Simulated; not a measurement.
# K: convergence with LAPW's basis error target

Aim: hold K and all else fixed and vary LAPW's basis error target, to see how far energy and properties move.

Program: an electronic-structure code. Level of theory: DFT, r2SCAN, all-electron LAPW, scalar-relativistic. These are calculated values, not measurements.

### 1 The starting structure

The structure is cubic, space group Fm-3m (No. 225). Conventional cell: a = 6.784 Å, b = 6.784 Å, c = 6.784 Å, α = 90.00°, β = 90.00°, γ = 90.00°.

Structure file:

```cif
data_structure
_symmetry_space_group_name_H-M 'P 1'
_symmetry_Int_Tables_number 1
_cell_length_a 4.7968
_cell_length_b 4.7968
_cell_length_c 4.7968
_cell_angle_alpha 60.000
_cell_angle_beta 60.000
_cell_angle_gamma 60.000
_cell_volume 78.05
loop_
_atom_site_label
_atom_site_type_symbol
_atom_site_fract_x
_atom_site_fract_y
_atom_site_fract_z
_atom_site_occupancy
K1 K 0.00000 0.00000 0.00000 1
```

The cell is one relaxed in the Materials Project, used as it stands.

### 2 With basis error target 0.03 eV/atom

File input.yaml:

```yaml
crystal:
  lattice:
    - [0.0, 3.391872818, 3.391872818]
    - [3.391872818, 0.0, 3.391872818]
    - [3.391872818, 3.391872818, 0.0]
  atoms:
    - { symbol: K, position: [0.0, 0.0, 0.0] }
kpoints:
  mp_grid: { grid: [11, 11, 11] }
scf:
  occupations: { method: fermi_dirac, width: 0.05 }
hamiltonian:
  xc: r2scan
  pseudopotentials: { kind: all_electron, lapw: { basis_error: 0.03 } }
output:
  forces: true
  stress: true
  eigenvalues: true
```

Started as:

```bash
$ dft run input.yaml --threads 1 --pin off --max-ram 2048MiB --backend cpu --events-out ev --progress --plain --runs-dir out
```

### 3 With basis error target 0.01 eV/atom

Changes to input.yaml since step 2:

```diff
@@ -13,3 +13,3 @@
   xc: r2scan
-  pseudopotentials: { kind: all_electron, lapw: { basis_error: 0.03 } }
+  pseudopotentials: { kind: all_electron, lapw: { basis_error: 0.01 } }
 output:
```

### 4 With basis error target 0.003 eV/atom

Changes to input.yaml since step 3:

```diff
@@ -13,3 +13,3 @@
   xc: r2scan
-  pseudopotentials: { kind: all_electron, lapw: { basis_error: 0.01 } }
+  pseudopotentials: { kind: all_electron, lapw: { basis_error: 0.003 } }
 output:
```

### 5 With basis error target 0.0001 eV/atom

Changes to input.yaml since step 4:

```diff
@@ -13,3 +13,3 @@
   xc: r2scan
-  pseudopotentials: { kind: all_electron, lapw: { basis_error: 0.003 } }
+  pseudopotentials: { kind: all_electron, lapw: { basis_error: 0.0001 } }
 output:
```

(Steps that only read results are left out.)

Q: Predict the outcome of this session. Wanted: energy error of the loosest run; pressure, lowest to highest.

**Answer**, as computed:

| quantity | value |
| --- | --- |
| energy error of the loosest run (LAPW) | 8.1 meV/atom |
| within 1 meV/atom from | basis error target 0.003 |
| pressure, lowest to highest (LAPW) | -0.05 to -0.02 GPa |

At the loosest setting in the table the energy misses the tightest run by 8.1 meV/atom; from basis error target 0.003 on, all lie within 1 meV/atom of it. The energy falls at every step, as a growing basis should make it. The pressure spans 0.04 GPa (LAPW).

Run times: 4 timed runs behind this needed 0.83 to 2.6 s of wall time each, on one thread (processor not recorded). The program was a development build.
